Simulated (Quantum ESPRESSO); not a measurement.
# DyS (Fm-3m) in Quantum ESPRESSO: reference runs

How does DyS come out in PBE? The cell is run as given, then over a range of volumes.

Everything below comes from runs of Quantum ESPRESSO 7.5. Logs are shortened: lines on timing, memory, paths and dates and some standing lists are left out, and cuts for length are marked.

**1. The structure**

It takes space group Fm-3m (No. 225, cubic). The conventional cell has a = 5.503 Å, b = 5.503 Å, c = 5.503 Å, α = 90.00°, β = 90.00°, γ = 90.00°. Dy (site symmetry m-3m) has 6 S at 2.75 Å as nearest neighbours. S (site symmetry m-3m) has 6 Dy at 2.75 Å as nearest neighbours.

The cell comes from a database or a generator and needn't be the stable form of this composition.

**2. Single point, PBE, collinear spin, ferromagnetic start**

pw.in reads:

```
&CONTROL
  calculation = 'scf'
  prefix = 'pwscf'
  outdir = './tmp'
  pseudo_dir = './pseudo'
  tprnfor = .true.
  tstress = .true.
  disk_io = 'nowf'
/
&SYSTEM
  ibrav = 0
  nat = 2
  ntyp = 2
  ecutwfc = 55
  ecutrho = 440
  nbnd = 23
  occupations = 'smearing'
  smearing = 'fd'
  degauss = 0.00367493
  nspin = 2
  starting_magnetization(1) = 0.25
  starting_magnetization(2) = 0
/
&ELECTRONS
  conv_thr = 4d-10
  electron_maxstep = 120
  mixing_beta = 0.3
/
ATOMIC_SPECIES
Dy   162.5000 Dy.paw.z_20.atompaw.wentzcovitch.v1.2.upf
S     32.0600 s_pbe_v1.4.uspp.F.UPF
CELL_PARAMETERS angstrom
   0.0000000000    2.7516616278    2.7516616278
   2.7516616278    0.0000000000    2.7516616278
   2.7516616278    2.7516616278    0.0000000000
ATOMIC_POSITIONS crystal
Dy     0.0000000000    0.0000000000    0.0000000000
S      0.5000000000    0.5000000000    0.5000000000
K_POINTS automatic
8 8 8 0 0 0
```

Potentials or basis: SSSP 1.3 efficiency PBE.

The run is started by

```bash
> OMP_NUM_THREADS=1 pw.x -in pw.in > pw.out
```

pw.out:

```text
This program is part of the open-source Quantum ESPRESSO suite
     for quantum simulation of materials; please cite
         "P. Giannozzi et al., J. Phys.:Condens. Matter 21 395502 (2009);
         "P. Giannozzi et al., J. Phys.:Condens. Matter 29 465901 (2017);
         "P. Giannozzi et al., J. Chem. Phys. 152 154105 (2020);
     in publications or presentations arising from this work. More details at

     file Dy.paw.z_20.atompaw.wentzcovitch.v1.2.upf: wavefunction(s)  6S 0P 5D 0D 4F 0F renormalized
     Message from routine setup:
     using ibrav=0 with symmetry is DISCOURAGED, use correct ibrav instead

     G-vector sticks info
     --------------------
     sticks:   dense  smooth     PW     G-vecs:    dense   smooth      PW
     Sum        1639     823    253                43895    15473    2637

     Using Slab Decomposition

     bravais-lattice index     =            0
     lattice parameter (alat)  =       7.3538  a.u.
     unit-cell volume          =     281.1976 (a.u.)^3
     number of atoms/cell      =            2
     number of atomic types    =            2
     number of electrons       =        26.00
     number of Kohn-Sham states=           23
     kinetic-energy cutoff     =      55.0000  Ry
     charge density cutoff     =     440.0000  Ry
     scf convergence threshold =      4.0E-10
     mixing beta               =       0.3000
     number of iterations used =            8  plain     mixing
     Exchange-correlation=  SLA  PW   PBX  PBC
                           (   1   4   3   4   0   0   0)

     celldm(1)=   7.353751  celldm(2)=   0.000000  celldm(3)=   0.000000
     celldm(4)=   0.000000  celldm(5)=   0.000000  celldm(6)=   0.000000

     crystal axes: (cart. coord. in units of alat)
               a(1) = (   0.000000   0.707107   0.707107 )
               a(2) = (   0.707107   0.000000   0.707107 )
               a(3) = (   0.707107   0.707107   0.000000 )

     reciprocal axes: (cart. coord. in units 2 pi/alat)
               b(1) = ( -0.707107  0.707107  0.707107 )
               b(2) = (  0.707107 -0.707107  0.707107 )
               b(3) = (  0.707107  0.707107 -0.707107 )

     PseudoPot. # 1 for Dy read from file:
     Dy.paw.z_20.atompaw.wentzcovitch.v1.2.upf
     Pseudo is Projector augmented-wave + core cor, Zval = 20.0
     Generated using ATOMPAW code
     Shape of augmentation charge: BESSEL
     Using radial grid of 1112 points,  8 beta functions with:
                l(1) =   0
                l(2) =   0
                l(3) =   1
                l(4) =   1
                l(5) =   2
                l(6) =   2
                l(7) =   3
                l(8) =   3
     Q(r) pseudized with 0 coefficients

     PseudoPot. # 2 for S  read from file:
     s_pbe_v1.4.uspp.F.UPF
     Pseudo is Ultrasoft + core correction, Zval =  6.0
[... 32 lines left out ...]
        k(    3) = (   0.1767767   0.1767767  -0.1767767), wk =   0.0156250
        k(    4) = (   0.2651650   0.2651650  -0.2651650), wk =   0.0156250
        k(    5) = (  -0.3535534  -0.3535534   0.3535534), wk =   0.0078125
        k(    6) = (   0.1767767   0.0000000   0.0000000), wk =   0.0117188
[... 21 lines left out ...]
        k(   28) = (  -0.7071068   0.1767767  -0.0000000), wk =   0.0234375
        k(   29) = (  -0.7071068   0.3535534   0.0000000), wk =   0.0117188

     Dense  grid:    43895 G-vectors     FFT dimensions: (  50,  50,  50)

     Smooth grid:    15473 G-vectors     FFT dimensions: (  36,  36,  36)

     Generating pointlists ...
     new r_m :   0.2917 (alat units)  2.1450 (a.u.) for type    1
     new r_m :   0.2917 (alat units)  2.1450 (a.u.) for type    2

     Initial potential from superposition of free atoms

     starting charge      25.9961, renormalised to      26.0000
     Starting wfcs are   36 randomized atomic wfcs

     Self-consistent Calculation

     iteration #  1     ecut=    55.00 Ry     beta= 0.30
     Davidson diagonalization with overlap
     ethr =  1.00E-02,  avg # of iterations =  7.4

     total energy              =    -801.41435170 Ry
     estimated scf accuracy    <       0.39151344 Ry
[... 164 lines left out ...]
     iteration # 18     ecut=    55.00 Ry     beta= 0.30
     Davidson diagonalization with overlap
     ethr =  1.67E-11,  avg # of iterations =  1.1

     Magnetic moment per site  (integrated on atomic sphere of radius R)
     atom   1 (R=0.292)  charge= 17.3387  magn=  4.5391
     atom   2 (R=0.292)  charge=  5.1405  magn= -0.0174

     End of self-consistent calculation

 ------ SPIN UP ------------

          k = 0.0000 0.0000 0.0000 (  1917 PWs)   bands (ev):

   -33.2568  -8.9900  -8.9900  -8.9900  -0.6190  10.0652  10.0652  10.0652
    10.5998  10.7584  10.7584  10.7584  12.0215  12.0215  12.0215  14.6555
    14.6555  14.6555  15.5723  15.5723  15.7898  22.0713  27.8542
[... 153 lines left out ...]
   -33.2334  -9.2898  -9.1986  -9.0800   0.4147   8.4438   9.4432   9.4790
    10.6777  10.6958  10.6975  10.7824  10.8162  10.8382  10.8543  15.9590
    16.1869  17.7755  18.4933  19.6304  21.6429  22.6294  22.9537

          k =-0.7071 0.1768-0.0000 (  1940 PWs)   bands (ev):

   -33.2316  -9.2932  -9.1516  -9.1376   0.1626   9.2619   9.4777   9.7625
    10.6847  10.6906  10.7412  10.7696  10.7938  10.9926  11.0583  13.6436
    17.3402  18.0794  18.6032  19.1680  19.6110  22.5815  25.4282

          k =-0.7071 0.3536 0.0000 (  1912 PWs)   bands (ev):

   -33.2316  -9.2228  -9.2228  -9.1532   0.3146   8.9626   9.4389   9.4389
    10.6904  10.7028  10.7028  10.8168  10.8168  10.8210  10.8579  15.7952
    15.7952  17.5591  18.6017  19.1821  22.6853  23.1291  23.6854

 ------ SPIN DOWN ----------

          k = 0.0000 0.0000 0.0000 (  1917 PWs)   bands (ev):

   -31.3082  -7.6225  -7.6225  -7.6225  -0.6201  10.8802  10.8802  10.8802
    14.0383  14.3363  14.3363  14.3363  14.6679  14.6679  14.6679  14.8335
    14.8335  14.8335  15.7288  15.8766  15.8766  21.9139  28.2389
[... 153 lines left out ...]
   -31.2791  -8.0010  -7.8772  -7.7319   0.4701   8.4894   9.5440   9.5861
    14.0025  14.0364  14.1852  14.1996  14.2231  14.2635  14.3366  16.2891
    16.4753  18.1321  18.9302  20.0320  21.9019  23.0098  23.1854

          k =-0.7071 0.1768-0.0000 (  1940 PWs)   bands (ev):

   -31.2769  -7.9931  -7.8190  -7.8065   0.1753   9.3507   9.6896  10.0020
    13.2631  14.1362  14.1960  14.2175  14.2187  14.2594  14.4008  14.7210
    17.6695  18.4279  18.9678  19.7151  19.9711  22.7168  25.6813

          k =-0.7071 0.3536 0.0000 (  1912 PWs)   bands (ev):

   -31.2768  -7.9067  -7.9067  -7.8304   0.3497   9.0570   9.5438   9.5438
    13.9940  13.9940  14.2062  14.2062  14.2188  14.2588  14.3449  16.1352
    16.1352  17.8732  19.0553  19.7340  23.0862  23.2719  23.9522

     the Fermi energy is    14.1706 ev

!    total energy              =    -801.66059555 Ry
     estimated scf accuracy    <          2.0E-11 Ry
     smearing contrib. (-TS)   =      -0.01047715 Ry
     internal energy E=F+TS    =    -801.65011841 Ry

     The total energy is F=E-TS. E is the sum of the following terms:
     one-electron contribution =    -163.33963554 Ry
     hartree contribution      =      95.28908593 Ry
     xc contribution           =     -36.71373833 Ry
     ewald contribution        =    -217.36393654 Ry
     one-center paw contrib.   =    -479.52189393 Ry

     total magnetization       =     4.41 Bohr mag/cell
     absolute magnetization    =     4.67 Bohr mag/cell

     convergence has been achieved in  18 iterations

     Forces acting on atoms (cartesian axes, Ry/au):

     atom    1 type  1   force =     0.00000000   -0.00000000    0.00000000
     atom    2 type  2   force =    -0.00000000    0.00000000   -0.00000000

     Total force =     0.000000     Total SCF correction =     0.000000

     Computing stress (Cartesian axis) and pressure

          total   stress  (Ry/bohr**3)                   (kbar)     P=       23.38
   0.00015892  -0.00000000  -0.00000000           23.38       -0.00       -0.00
  -0.00000000   0.00015892  -0.00000000           -0.00       23.38       -0.00
  -0.00000000  -0.00000000   0.00015892           -0.00       -0.00       23.38

=------------------------------------------------------------------------------=
   JOB DONE.
=------------------------------------------------------------------------------=
```

Run time: 2 min. Hardware: 1 thread of Arm Neoverse V2, shared host; peak memory 0.49 GiB.

What came out:

| Quantity | Value |
| --- | --- |
| Free energy | -10907.1481 eV |
| Pressure | 2.3 GPa |
| Band gap on the k mesh | none (metal or under the smearing width) |
| Net moment | 4.41 μB per cell |
| Absolute moment | 4.67 μB per cell |
| Site moments | Dy +4.54; S -0.02 μB |
| Valence electrons inside the program's atomic spheres | Dy 17.34; S 5.14 |

Caveat: the magnetic or orbital state may not be the lowest; spin-orbit coupling is left out, which moves the levels of the heavy elements; without U or exact exchange the f levels are misplaced, which can close gaps and shift moments and volumes. With open d or f shells a metallic result of PBE can be an artefact of self-interaction; +U or a hybrid may open a gap.

**3. Single point, PBE, collinear spin, ferromagnetic start, 19.58 Å³/atom**

Edit pw.in of step 2 so:

```diff
@@ -32,5 +32,5 @@
 CELL_PARAMETERS angstrom
-   0.0000000000    2.7516616278    2.7516616278
-   2.7516616278    0.0000000000    2.7516616278
-   2.7516616278    2.7516616278    0.0000000000
+   0.0000000000    2.6954895065    2.6954895065
+   2.6954895065    0.0000000000    2.6954895065
+   2.6954895065    2.6954895065    0.0000000000
 ATOMIC_POSITIONS crystal
```

Potentials or basis: SSSP 1.3 efficiency PBE.

The run is started by

```bash
> OMP_NUM_THREADS=1 pw.x -in pw.in > pw.out
```

Wall time 1.9 min (1 thread of Arm Neoverse V2, shared host); peak memory 0.47 GiB.

Results (log left out):

- Free energy: -10907.0655 eV
- Pressure: 8.5 GPa
- Band gap on the k mesh: none (metal or under the smearing width)
- Net moment: 4.44 μB per cell
- Absolute moment: 4.70 μB per cell
- Site moments: Dy +4.56; S -0.02 μB
- Valence electrons inside the program's atomic spheres: Dy 17.25; S 5.05

Caveat: the magnetic or orbital state may not be the lowest; spin-orbit coupling is left out, which moves the levels of the heavy elements; without U or exact exchange the f levels are misplaced, which can close gaps and shift moments and volumes.

**4. Single point, PBE, collinear spin, ferromagnetic start, 20.00 Å³/atom**

Edit pw.in of step 3 so:

```diff
@@ -32,5 +32,5 @@
 CELL_PARAMETERS angstrom
-   0.0000000000    2.6954895065    2.6954895065
-   2.6954895065    0.0000000000    2.6954895065
-   2.6954895065    2.6954895065    0.0000000000
+   0.0000000000    2.7144724524    2.7144724524
+   2.7144724524    0.0000000000    2.7144724524
+   2.7144724524    2.7144724524    0.0000000000
 ATOMIC_POSITIONS crystal
```

The run is started by

```bash
> OMP_NUM_THREADS=1 pw.x -in pw.in > pw.out
```

Wall time 2.2 min (1 thread of Arm Neoverse V2, shared host); peak memory 0.48 GiB.

It converged, with:

- Free energy: -10907.1038 eV
- Pressure: 6.2 GPa
- Band gap on the k mesh: none (metal or under the smearing width)
- Net moment: 4.43 μB per cell
- Absolute moment: 4.69 μB per cell
- Site moments: Dy +4.56; S -0.02 μB
- Valence electrons inside the program's atomic spheres: Dy 17.28; S 5.08

Caveat: the magnetic or orbital state may not be the lowest; spin-orbit coupling is left out, which moves the levels of the heavy elements; without U or exact exchange the f levels are misplaced, which can close gaps and shift moments and volumes.

**5. Single point, PBE, collinear spin, ferromagnetic start, 20.42 Å³/atom**

Edit pw.in of step 4 so:

```diff
@@ -32,5 +32,5 @@
 CELL_PARAMETERS angstrom
-   0.0000000000    2.7144724524    2.7144724524
-   2.7144724524    0.0000000000    2.7144724524
-   2.7144724524    2.7144724524    0.0000000000
+   0.0000000000    2.7331935436    2.7331935436
+   2.7331935436    0.0000000000    2.7331935436
+   2.7331935436    2.7331935436    0.0000000000
 ATOMIC_POSITIONS crystal
```

The run is started by

```bash
> OMP_NUM_THREADS=1 pw.x -in pw.in > pw.out
```

Run time: 2.1 min. Hardware: 1 thread of Arm Neoverse V2, shared host; peak memory 0.5 GiB.

It converged, with:

```yaml
Free_energy: -10907.1309 eV
Pressure: 4.1 GPa
Band_gap_on_the_k_mesh: none (metal or under the smearing width)
Net_moment: 4.42 μB per cell
Absolute_moment: 4.68 μB per cell
Site_moments: Dy +4.55; S -0.02 μB
Valence_electrons_inside_the_program's_atomic_spheres: Dy 17.31; S 5.11
```

Caveat: the magnetic or orbital state may not be the lowest; spin-orbit coupling is left out, which moves the levels of the heavy elements; without U or exact exchange the f levels are misplaced, which can close gaps and shift moments and volumes.

**6. Single point, PBE, collinear spin, ferromagnetic start, 20.83 Å³/atom**

Edit pw.in of step 5 so:

```diff
@@ -32,5 +32,5 @@
 CELL_PARAMETERS angstrom
-   0.0000000000    2.7331935436    2.7331935436
-   2.7331935436    0.0000000000    2.7331935436
-   2.7331935436    2.7331935436    0.0000000000
+   0.0000000000    2.7516616278    2.7516616278
+   2.7516616278    0.0000000000    2.7516616278
+   2.7516616278    2.7516616278    0.0000000000
 ATOMIC_POSITIONS crystal
```

Potentials or basis: SSSP 1.3 efficiency PBE.

The run is started by

```bash
> OMP_NUM_THREADS=1 pw.x -in pw.in > pw.out
```

Run time: 2.1 min. Hardware: 1 thread of Arm Neoverse V2, shared host; peak memory 0.5 GiB.

It converged, with:

```yaml
Free_energy: -10907.1481 eV
Pressure: 2.3 GPa
Band_gap_on_the_k_mesh: none (metal or under the smearing width)
Net_moment: 4.41 μB per cell
Absolute_moment: 4.67 μB per cell
Site_moments: Dy +4.54; S -0.02 μB
Valence_electrons_inside_the_program's_atomic_spheres: Dy 17.34; S 5.14
```

Caveat: the magnetic or orbital state may not be the lowest; spin-orbit coupling is left out, which moves the levels of the heavy elements; without U or exact exchange the f levels are misplaced, which can close gaps and shift moments and volumes.
